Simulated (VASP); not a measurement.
Crystal: Te2Pd (Merenskyite).

```
Te Pd
1.0
     4.03650    0.00000    0.00000
    -2.01825    3.49571    0.00000
     0.00000    0.00000    5.12620
Te Pd
2 1
Direct
  0.66667 0.33333 0.75000
  0.33333 0.66667 0.25000
  0.00000 0.00000 0.00000
```

Base run:

```yaml
Program: VASP 6.6.1
Functional: PW91
Potentials_or_basis: VASP PAW PBE potentials, release 64 (Te, Pd)
Cutoff: 520 eV
k_mesh: 8 × 8 × 5
Occupations: fermi-dirac, width 0.05 eV
Spin: no spin polarisation
```

Its results: pressure 7.2 GPa; largest force 1.007 eV/Å.

Q: The run is repeated on the same cell with these changes: functional from PW91 to BLYP; further incar settings from ALGO = Normal; EDIFF = 1e-06 to ALGO = Fast; EDIFF = 1e-07. What comes out?

A: Pressure 13.5 GPa; largest force 1.305 eV/Å.

Caveats: the PAW data sets were made with another functional, which shifts forces and pressure a little; the cell's inner coordinates are idealised or old, which leaves forces on the atoms.

Wall times with 3 atoms in the input: PW91 band structure, 80 s; BLYP band structure, 86 s. They ran on one MPI rank of Intel Xeon Platinum 8488C (Sapphire Rapids). The times give a sense of scale, and aren't a controlled comparison. The hosts were shared, so the times are rough.
